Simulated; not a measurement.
Input file:

```yaml
crystal:
  lattice:
    - [4.34907862, 0.0, 0.0]
    - [0.0, 4.34907862, 0.0]
    - [0.0, 0.0, 4.34907862]
  atoms:
    - { symbol: Cs, position: [0.5, 0.5, 0.5] }
    - { symbol: Au, position: [0.0, 0.0, 0.0] }
basis:
  ecutwfc: 420
kpoints:
  mp_grid: { grid: [6, 6, 6] }
hamiltonian:
  xc: pbe
scf:
  occupations: { method: gaussian, width: 0.02 }
output:
  forces: true
  stress: true
  eigenvalues: true
```

Command:
```bash
dft run input.yaml --threads 1 --pin off --max-ram 1331MiB --backend cpu --events-out ev --progress --plain --runs-dir out
```

Level of theory: DFT PBE, scalar-relativistic, plane waves, PAW.

From the run's log, abridged (final results; tables in files aren't shown):

```
SCF 1 converged in 6 iterations: F = -18820.731924 eV  dr2 = 3.11e-9
SCF converged after 6 iterations
Free energy (F): -18820.731924 eV
Harris-Foulkes:  -18820.731924 eV  (|F-HF|=4.19e-9)
Internal energy: -18820.731924 eV  (E = F + TS)
E sigma→0 (E₀):  -18820.731924 eV
Fermi energy:    6.941153 eV
--- Per-component energies (eV) ---
  E_band       = -472.230254
  E_kinetic    = 750.808304
  E_local      = -3395.934512  (includes V_loc(G=0)·N_el)
  E_nonlocal   = 103.355812
  E_hartree    = 1428.052590
  E_xc         = -402.598720
  E_vxc        = -401.701828  (∫ρ·V_xc dr)
  E_paw        = -14774.264416  (= ΣΔE_a)
  E_vpaw       = -384.865455  (= ΣTr[D̂ρ^β])
  E_aug_tail   = 0.001421  (compensation charges beyond the density's cutoff)
  E_ewald      = -2530.152402
  E_smearing   =  0.000000  (= −TS)
--- Forces (eV/Å), atoms counted from 1 ---
  atom   1  Cs     0.00000000     0.00000000     0.00000000
  atom   2  Au     0.00000000     0.00000000     0.00000000
--- Stress (GPa, compression-positive) ---
        0.176454       0.000000       0.000000
        0.000000       0.176454       0.000000
        0.000000       0.000000       0.176454
  P = ⅓ Tr σ = 0.1765 GPa (1.765 kbar)
--- Band table (eV; the first three rows and the last of 20) ---
  k-point 0: bands = ["-96.9879", "-48.4427", "-48.4427", "-48.4427", "-15.0704", "-1.6718", "-1.6718", "-1.6718", "3.5714", "4.0941", "4.0941", "4.4472", "4.4472", "4.4472", "10.4683", "10.4683", "12.7261", "12.7261"]
  k-point 1: bands = ["-96.9879", "-48.4428", "-48.4427", "-48.4427", "-15.0600", "-1.8623", "-1.6611", "-1.6611", "3.9080", "4.1143", "4.1899", "4.4474", "4.4474", "4.4540", "10.1075", "10.4755", "12.0393", "12.0393"]
  k-point 2: bands = ["-96.9879", "-48.4429", "-48.4427", "-48.4427", "-15.0391", "-2.2017", "-1.6396", "-1.6396", "4.1552", "4.3188", "4.4498", "4.4498", "4.4675", "4.7982", "8.5299", "10.4912", "11.2140", "11.2140"]
  k-point 19: bands = ["-96.9879", "-48.4430", "-48.4430", "-48.4430", "-14.9529", "-2.1101", "-2.1101", "-2.1101", "4.4390", "4.4390", "4.4390", "4.6526", "4.6526", "6.4110", "8.1527", "8.1527", "8.1527", "15.0917"]
```

Self-consistency was reached.

Spin–orbit coupling is left out, which can shift energies with elements as heavy as these.

Time and hardware: the PBE single point behind this (2 atoms in its input) needed 3.5 s of wall time on one thread (processor not recorded). The program was a development build.
